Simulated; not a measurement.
Level of theory: DFT PBE, scalar-relativistic, plane waves, PAW. Settings: cutoff 420 eV, Γ-centred meshes spaced at most about 0.3 Å⁻¹ (2π included), Gaussian smearing. No spin polarisation.

Each guess is relaxed in cell and atoms at zero pressure, on a coarse mesh first where it starts far from rest and then on a converged one. The steps can't lower the symmetry of the start, but it can rise. Energies are static (0 K, no zero-point motion).

Two unrelaxed guesses for PbO:

A.

```
CELL_PARAMETERS angstrom
3.46024 0.00000 0.00000
0.00000 3.46024 0.00000
0.00000 0.00000 3.46024
ATOMIC_POSITIONS crystal
Pb 0.50000 0.50000 0.50000
O 0.00000 0.00000 0.00000
```

B.

```
CELL_PARAMETERS angstrom
-3.92122 3.92122 2.77272
3.92122 -3.92122 2.77272
3.92122 3.92122 -2.77272
ATOMIC_POSITIONS crystal
Pb 0.25000 0.12500 0.62500
Pb 0.50000 0.62500 0.37500
Pb 0.87500 0.50000 0.12500
Pb 0.37500 0.75000 0.87500
O 0.87500 0.75000 0.37500
O 0.37500 0.50000 0.62500
O 0.25000 0.62500 0.12500
O 0.50000 0.12500 0.87500
```

Question: Do they relax into the same structure? If not, which is lower?

Answer: No. B ends lower, by 82 meV/atom. A: Pm-3m at 20.7 Å³/atom → Pm-3m (caesium chloride type) at 16.6 Å³/atom; B: I-42d at 21.3 Å³/atom → I-42d at 33.2 Å³/atom. Counting O atoms around Pb (those within 1.25 times the shortest such distance or 1.15 times the sum of covalent radii; the shortest distance is added where it is long for a bond), the end of A has Pb 8 from 2.8 Å and the end of B has Pb 2. End of A. Conventional cell: a = 3.215 Å. Pb is surrounded by 8 O at 2.78 Å and 6 Pb at 3.22 Å; O is surrounded by 8 Pb at 2.78 Å and 6 O at 3.22 Å. End of B. Conventional cell: a = 11.642 Å, c = 3.923 Å. Pb has 2 O at 2.18 Å; around O lie 2 Pb at 2.18 Å.

Ends held by symmetry can be saddle points. Neither end is the lowest form computed: that has the litharge type, space group P4/nmm (No. 129), is reached from a measured cell (COD) and lies 0.43 eV/atom below the better end. No dispersion correction is applied, so the spacing and binding between layers, chains or molecules are poorly described (I-42d), and this can change margins and order among such cells. Spin–orbit coupling, which can matter for Pb, is left out. Some structure types and database cells were kept out of the candidates from the start, so a known form may be missing.
